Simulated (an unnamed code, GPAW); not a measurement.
ZrS2: GLLB-SC, run from Python

These are simulated results from GPAW 26.7.0, not measurements. The cell began as a database structure and was relaxed with r2SCAN+rVV10 in plane waves (unnamed code). All runs are without spin polarisation.

The symmetry is P-3m1 (No. 164, trigonal); conventional cell a = 3.674 Å, c = 5.857 Å, 22.83 Å³ an atom. Zr is surrounded by 6 S at 2.57 Å; S is surrounded by 3 Zr at 2.57 Å.

GLLB-SC is a model potential. Its fundamental gap is the Kohn-Sham gap plus a derivative discontinuity, which the script evaluates at the band edges among the listed k points. Its total energy isn't variational and serves nothing here.

Input script:

```python
import json
from ase import Atoms
from gpaw import GPAW, PW, FermiDirac

atoms = Atoms(['Zr', 'S', 'S'],
              cell=[[3.674362, 0.0, 0.0], [-1.837181, 3.182091, -0.0], [0.0, 0.0, 5.857136]],
              scaled_positions=[[-0.0, 0.0, 0.0], [0.666667, 0.333333, 0.753765], [0.333333, 0.666667, 0.246235]],
              pbc=True)
calc = GPAW(mode=PW(400), xc='GLLBSC', kpts={'size': (6, 6, 4), 'gamma': True},
            occupations=FermiDirac(0.02), maxiter=100, legacy_gpaw=True, txt='gpaw.txt')
atoms.calc = calc
res = {'energy': atoms.get_potential_energy(force_consistent=True)}
res['electrons'] = calc.get_number_of_electrons()
res['k'] = calc.get_ibz_k_points().tolist()
res['levels'] = [calc.get_eigenvalues(kpt=i).tolist() for i in range(len(res['k']))]
points = [[0.0, 0.0, 0.0], [0.5, 0.0, 0.0], [0.333333, 0.333333, 0.0], [0.0, 0.0, 0.5], [0.5, 0.0, 0.5], [0.333333, 0.333333, 0.5], [-0.088542, 0.041667, 0.0], [0.0, 0.5, 0.5]]
bands = calc.fixed_density(kpts=points, symmetry='off', nbands=round(res['electrons']) // 2 + 6, convergence={'bands': -2}, txt='bands.txt')
res['points'] = [bands.get_eigenvalues(kpt=i).tolist() for i in range(len(points))]
homo, lumo = bands.get_homo_lumo()
potential = calc.hamiltonian.xc.response.calculate_discontinuity_potential(homo, lumo)
res['discontinuity'] = bands.hamiltonian.xc.response.calculate_discontinuity(potential)
json.dump(res, open('results.json', 'w'))
print('free energy (eV):', round(res['energy'], 5))
```

Command: `python run.py`.

The log gpaw.txt, trimmed of paths, versions and times, then the last line on the terminal. An iter line gives the energy in eV and the logarithms of the changes of orbitals (plane waves alone) and density (c: converged):

```
___ ___ ___ _ _ _
 |   |   |_  | | | |

 | | | | | . | | | |

 |__ |  _|___|_____|  26.7.0
 |___|_|

Input parameters:
  kpts: {gamma: True,
         size: (6, 6, 4)}
  maxiter: 100
  mode: {ecut: 400.0,
         name: pw}
  occupations: {fixmagmom: False,
                name: fermi-dirac,
                width: 0.02}
  xc: GLLBSC

System changes: positions, numbers, cell, pbc, initial_charges, initial_magmoms

Initialize ...

species:
  Zr:
    name:    Zirconium
    Z:       40.0
    valence: 12
    core:    28
    charge:  0.0  # [|e|]
    compensation charges:
      type: gauss
      rc: 0.40  # [Å]
      lmax: 2
    cutoffs:
      filter: 2.39  # [Å]
      core: 1.59  # [Å]
    projectors
    | kind |    occ | energy [eV] | rcut [Å] |

    |------|--------|-------------|----------|

    |   4s |  2.000 |     -54.225 |    1.323 |

    |   5s |  2.000 |      -5.327 |    1.323 |

    |   4p |  6.000 |     -32.363 |    1.334 |

    |   5p |  0.000 |      -2.090 |    1.334 |

    |   4d |  2.000 |      -4.018 |    1.244 |

    |    d |        |      23.193 |    1.244 |

    Using partial waves for Zr as LCAO basis

  S:
    name:    Sulfur
    Z:       16.0
    valence: 6
    core:    10
    charge:  0.0  # [|e|]
    compensation charges:
      type: gauss
      rc: 0.24  # [Å]
      lmax: 2
    cutoffs:
      filter: 1.77  # [Å]
      core: 1.66  # [Å]
    projectors
    | kind |    occ | energy [eV] | rcut [Å] |

    |------|--------|-------------|----------|

    |   3s |  2.000 |     -20.260 |    0.974 |

    |   3p |  4.000 |     -10.120 |    0.979 |

    |    s |        |       6.952 |    0.974 |

    |    p |        |      17.091 |    0.979 |

    |    d |        |       0.000 |    0.900 |

    Using partial waves for S as LCAO basis

Reference energy: -119516.770129  # eV

Spin-paired calculation

Convergence criteria:
 Maximum [total energy] change in last 3 cyles: 0.0005 eV / valence electron
 Maximum integral of absolute [dens]ity change: 0.0001 electrons / valence electron
 Maximum integral of absolute [eigenst]ate change: 4e-08 eV^2 / valence electron
 Maximum number of scf [iter]ations: 100
 (Square brackets indicate name in SCF output, whereas a 'c' in
 the SCF output indicates the quantity has converged.)

Symmetries present (total): 2

  ( 1  0  0)  (-1  0  0)
  ( 0  1  0)  ( 0 -1  0)
  ( 0  0  1)  ( 0  0 -1)

144 k-points: 6 x 6 x 4 Monkhorst-Pack grid + [1/12,1/12,1/8]
76 k-points in the irreducible part of the Brillouin zone
       k-points in crystal coordinates                weights
   0:     0.00000000    0.00000000    0.00000000          1/144
   1:     0.00000000    0.00000000    0.25000000          2/144
   2:     0.00000000    0.00000000    0.50000000          1/144
   3:     0.00000000    0.16666667   -0.25000000          2/144
   4:     0.00000000    0.16666667    0.00000000          2/144
   5:     0.00000000    0.16666667    0.25000000          2/144
   6:     0.00000000    0.16666667    0.50000000          2/144
   7:     0.00000000    0.33333333   -0.25000000          2/144
   8:     0.00000000    0.33333333    0.00000000          2/144
   9:     0.00000000    0.33333333    0.25000000          2/144
          ...
  75:     0.50000000    0.50000000    0.50000000          1/144

Wave functions: Plane wave expansion
  Cutoff energy: 400.000 eV
  Number of coefficients (min, max): 1208, 1254
  Pulay-stress correction: 0.000000 eV/Ang^3 (de/decut=0.000000)
  Using FFTW library
  ScaLapack parameters: grid=1x1, blocksize=None
  Wavefunction extrapolation:
    Improved wavefunction reuse through dual PAW basis

Occupation numbers: Fermi-Dirac:
  width: 0.0200  # eV

Eigensolver
   Davidson(niter=2)

Densities:
  Coarse grid: 18*18*28 grid
  Fine grid: 36*36*56 grid
  Total Charge: 0.000000

Density mixing:
  Method: separate
  Backend: msr1
  Linear mixing parameter: 0.05
  old densities: 10
  Width of damping distribution: 1.1
  Damping of long wavelength oscillations: 20

Hamiltonian:
  XC and Coulomb potentials evaluated on a 36*36*56 grid
  Using the GLLBSC Exchange-Correlation functional
  External potential:
    NoExternalPotential

XC parameters: GLLBSC functional being used consists of
  -----------------------------------------------------------------------
  | Weight | Module     | Description                                   |

  -----------------------------------------------------------------------
  |  1.000 | SCREENING  | GGA_X_PBE_SOL with 2 nearest neighbor stencil |

  |  1.000 | RESPONSE   | eps=0.0500 eV                                 |

  |  1.000 | XC         | GGA_C_PBE_SOL with 2 nearest neighbor stencil |

  -----------------------------------------------------------------------

Total number of cores used: 1

Number of atoms: 3
Number of atomic orbitals: 21
Number of bands in calculation: 19
Number of valence electrons: 24
Bands to converge: occupied

... initialized

Initializing position-dependent things.

Density initialized from atomic densities
Creating initial wave functions:
  19 bands from LCAO basis set
Positions:
   0 Zr     0.000000    0.000000    0.000000    ( 0.0000,  0.0000,  0.0000)
   1 S      1.837183    1.060696    4.414904    ( 0.0000,  0.0000,  0.0000)
   2 S     -0.000002    2.121395    1.442232    ( 0.0000,  0.0000,  0.0000)

Unit cell:
           periodic     x           y           z      points  spacing
  1. axis:    yes    3.674362    0.000000    0.000000    18     0.1768
  2. axis:    yes   -1.837181    3.182091   -0.000000    18     0.1768
  3. axis:    yes    0.000000    0.000000    5.857136    28     0.2092

  Lengths:   3.674362   3.674362   5.857136
  Angles:   90.000000  90.000000 119.999999

Effective grid spacing dv^(1/3) = 0.1962

iter:   1   -24.780107
iter:   2   -24.423674   -0.78  -0.98
iter:   3   -27.063646   -0.30  -0.96
iter:   4   -22.359788   -0.67  -0.88
iter:   5   -21.903395   -1.75  -1.10
iter:   6   -21.354650   -1.50  -1.35
iter:   7   -21.312653   -2.71  -2.20
iter:   8   -21.298960   -3.49  -2.30
iter:   9   -21.298701   -4.56  -2.97
iter:  10   -21.302204c  -5.03  -3.40
iter:  11   -21.301096c  -5.87  -3.26
iter:  12   -21.300354c  -6.35  -3.67
iter:  13   -21.300475c  -7.34  -4.75c
iter:  14   -21.300668c  -7.92c -4.68c

Converged after 14 iterations.

Energy contributions relative to reference atoms: (reference = -119516.770129)

Kinetic:        +47.422938
Potential:      -48.431405
External:        +0.000000
XC:             -20.571300
Entropy (-ST):   -0.000000
Local:           +0.279099
SIC:             +0.000000
--------------------------
Free energy:    -21.300668
Extrapolated:   -21.300668

GLLBSC response reference energy: 3.88355 eV (from HOMO)

Showing only first 2 kpts
 Kpt  Band  Eigenvalues  Occupancy
  0    10      3.72777    2.00000
  0    11      3.88329    2.00000
  0    12      6.02425    0.00000
  0    13      6.02561    0.00000

  1    10      3.65693    2.00000
  1    11      3.65693    2.00000
  1    12      6.00345    0.00000
  1    13      6.00479    0.00000

Fermi level: 4.89651

Gap: 1.428 eV
Transition (v -> c):
  (s=0, k=0, n=11, [0.00, 0.00, 0.00]) -> (s=0, k=13, n=12, [0.00, 0.50, 0.50])
Direct/indirect transitions are different
Direct gap: 2.141 eV
Transition at: (s=0, k=0, n=11, [0.00, 0.00, 0.00])

free energy (eV): -21.30067
```

The gap in the log is over the mesh alone; results.json adds the listed points. GLLB-SC gives a gap of 1.97 eV (1.415 eV Kohn-Sham over the listed points plus 0.558 eV discontinuity). On the same cell, plane-wave PBE (unnamed code, 12×12×4 k points and the special points) gives a gap of 0.88 eV and r2SCAN a gap of 1.18 eV; on shared hosts these took about 4.8 and 12 core-seconds on the 3-atom cell. Semilocal gaps usually lie below measured ones.
